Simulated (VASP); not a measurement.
Runs of VASP 6.6.1 on TiPbO3. The structure is cubic, space group Pm-3m (No. 221). The conventional cell has a = 3.969 Å, b = 3.969 Å, c = 3.969 Å, α = 90.00°, β = 90.00°, γ = 90.00°. Around Pb (site symmetry m-3m) lie 12 O at 2.81 Å. Ti (site symmetry m-3m) is surrounded by 6 O at 1.98 Å. O (site symmetry 4/mmm) is surrounded by 2 Ti at 1.98 Å. Measurements of this composition are mostly on another form, of space group No. 99.

```csv
task,level,spin,cell,k mesh,cutoff (eV),smearing,gap on the mesh (eV),pressure (GPa),relaxed volume (Å³/atom)
band structure,BLYP,off,as given,7 × 7 × 7,520,fermi-dirac 0.05 eV,1.85,5.6,-
relaxation of cell and atoms,RPBE,off,relaxed,7 × 7 × 7,600,fermi-dirac 0.05 eV,1.87,0.0,(b)
band structure,revPBE,off,as given,7 × 7 × 7,520,fermi-dirac 0.05 eV,1.85,3.0,-
relaxation of cell and atoms,BLYP,off,relaxed,7 × 7 × 7,600,fermi-dirac 0.05 eV,1.86,-0.1,12.92
single point,PBE,off,as given,7 × 7 × 7,520,gaussian 0.011 eV,(c),-0.1,-
relaxation of cell and atoms,revPBE,off,relaxed,7 × 7 × 7,600,fermi-dirac 0.05 eV,1.86,0.0,12.72
band structure,RPBE,off,as given,7 × 7 × 7,520,fermi-dirac 0.05 eV,1.86,4.2,-
band structure,PW91,off,as given,7 × 7 × 7,520,fermi-dirac 0.05 eV,(a),-,-
```

Alike in all rows: potentials or basis VASP PAW PBE potentials, release 64 (Pb_d, Ti_sv, O).

**Question.** Estimate the missing entries.

**Answer.** (a) 1.80; (b) 12.81; (c) 1.83.

Caveats: spin-orbit coupling is left out, which as a rule narrows the gap of such compounds by several tenths of an eV; the PAW data sets were made with another functional, which shifts forces and pressure a little (some runs); the mesh misses the band edges, which the band path finds closer together (some runs); an odd mesh through Γ misses points on the zone boundary, where band edges often lie (some runs).

A k mesh can miss the band edges, and the runs leave out spin-orbit coupling on Pb.

Run times: 8 timed runs behind this (inputs of 5 atoms) took 48 s to 3.8 min of wall time each (median 2 min), on one MPI rank of Intel Xeon Platinum 8488C (Sapphire Rapids). Of these: PBE single point, 48 s; RPBE cell relaxation, 64 s; BLYP cell relaxation, 1.9 min; RPBE band structure, 2.1 min; revPBE band structure, 2.9 min; revPBE cell relaxation, 3.8 min. Launch command: `mpirun -np 1 vasp_std > vasp.out`. This isn't a like-for-like benchmark. The hosts were shared, so the times are rough.
